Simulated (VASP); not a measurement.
CsMg3:

```
Cs Mg
1.0
     3.75260    0.00000    0.00000
     0.00000    4.90076    0.00000
     0.00000    0.00000    8.43452
Cs Mg
1 3
Direct
  0.50000 0.00000 0.13759
  0.50000 0.50000 0.74904
  0.00000 0.50000 0.44918
  0.00000 0.00000 0.66419
```

The cell comes from a database or a generator and needn't be the stable form of this composition.

```yaml
Program: VASP 6.6.1
Task: relaxation of cell and atoms
Functional: LDA
Potentials_or_basis: VASP PAW LDA potentials, release 64 (Cs_sv, Mg)
Cutoff: 600 eV
k_mesh: 5 × 5 × 3
Occupations: fermi-dirac, width 0.05 eV
Spin: no spin polarisation
```

At the start: pressure -1.5 GPa; volume 38.78 Å³/atom.

Where does the relaxation end?

Over 14 steps the energy falls by 36.6 meV/atom and the volume is 33.62 Å³/atom (-13.3 %); space group Pmm2 (No. 25, to 0.05 Å).

Step by step:
| step | energy change (eV) | largest force (eV/Å) | pressure (GPa) | volume (Å³) |
| --- | --- | --- | --- | --- |
| 1 | 0.0000 | 0.0974 | -1.46 | 155.12 |
| 2 | -0.0729 | 0.0691 | -0.90 | 147.30 |
| 3 | -0.1121 | 0.1562 | -0.04 | 138.77 |
| 4 | -0.1133 | 0.1830 | 0.19 | 136.93 |
| 5 | -0.1224 | 0.1440 | 0.10 | 136.87 |
| 6 | -0.1265 | 0.1133 | 0.00 | 136.75 |
| 7 | -0.1326 | 0.0727 | -0.08 | 136.69 |
| 8 | -0.1409 | 0.0814 | -0.26 | 136.43 |
| 9 | -0.1435 | 0.0697 | 0.08 | 133.58 |
| 10 | -0.1436 | 0.0700 | 0.03 | 134.05 |
| 11 | -0.1448 | 0.0596 | 0.03 | 133.94 |
| 12 | -0.1451 | 0.0500 | 0.04 | 133.84 |
| 13 | -0.1460 | 0.0253 | 0.00 | 134.18 |
| 14 | -0.1462 | 0.0058 | -0.04 | 134.47 |

Final structure:
```
Cs Mg
1.0
     3.49822    0.00000    0.00000
     0.00000    5.02042    0.00000
     0.00000    0.00000    7.65682
Cs Mg
1 3
Cartesian
  1.7491 0.0000 1.0575
  1.7491 2.5102 5.8176
  0.0000 2.5102 3.3881
  0.0000 0.0000 5.0505
```

Time and hardware: the LDA cell relaxation behind this (4 atoms in its input) took 2 min of wall time on one MPI rank of Intel Xeon 6975P-C (Granite Rapids). Command: `mpirun -np 1 vasp_std > vasp.out`. The host was shared, so the time is rough.
